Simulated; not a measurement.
Relax this structure to zero stress and force, keeping its symmetry:

```yaml
crystal:
  lattice:
    - [-1.88615, 1.88615, 6.31619]
    - [1.88615, -1.88615, 6.31619]
    - [1.88615, 1.88615, -6.31619]
  atoms:
    - { symbol: Sr, position: [0.64628, 0.64628, 0.00000] }
    - { symbol: Sr, position: [0.35372, 0.35372, 0.00000] }
    - { symbol: Cr, position: [0.00000, 0.00000, 0.00000] }
    - { symbol: O, position: [0.84368, 0.84368, 0.00000] }
    - { symbol: O, position: [0.15632, 0.15632, 0.00000] }
    - { symbol: O, position: [0.50000, 0.00000, 0.50000] }
    - { symbol: O, position: [0.00000, 0.50000, 0.50000] }
```

Theory: DFT PBE, scalar-relativistic, plane waves, PAW.

Settings: cutoff 420 eV, Γ-centred mesh 14×14×14 on the computed 7-atom cell, Gaussian smearing of 0.10 eV; collinear spin from starting moments 0 0 1.69 0 0 0 0 μB.

Question: What does it relax to?

Answer: The volume increases by 0.29 Å³/atom to 13.13 Å³/atom, and the energy falls by 3.3 meV/atom. The cell ends with a moment of 2.00 μB (only this magnetic start was tried). Final structure:
```
Sr Cr O
1.0
    -1.90186    1.90186    6.35414
     1.90186   -1.90186    6.35414
     1.90186    1.90186   -6.35414
Sr Cr O
2 1 4
Direct
  0.64569 0.64569 0.00000
  0.35431 0.35431 0.00000
  0.00000 0.00000 0.00000
  0.84318 0.84318 0.00000
  0.15682 0.15682 0.00000
  0.50000 0.00000 0.50000
  0.00000 0.50000 0.50000
```

Course of the relaxation (steps run on the plane waves of an earlier cell, and the basis is chosen afresh near the end, so energy and pressure can step there; trial steps that raised the energy were taken back; energies are free energies):

```tsv
step	E − E_final (meV/atom)	largest force component (eV/Å)	P (GPa)	V (Å³/atom)
1	3.3	0.232	3.39	12.84
2	1.3	0.113	0.30	13.11
3	1.1	0.027	0.07	13.12
4	1.1	0.014	-0.03	13.12
5	1.1	0.001	0.00	13.12
6	0.0	0.001	0.14	13.12
7	0.0	0.000	0.01	13.13
8	0.0	0.000	0.01	13.13
```

The cell holds one magnetic atom, so it can only be ferromagnetic; an antiferromagnetic order may lie lower.

A run of the PBE cell relaxation behind this (7 atoms in its input) took 8.8 min of wall time on 2 threads of Arm Neoverse V1, with a peak memory of 1.3 GiB. Command: `dft run input.yaml --threads 2 --pin off --max-ram 5120MiB --backend cpu --events-out ev --progress --plain --runs-dir out`. The host was shared with other jobs. The program was a development build.
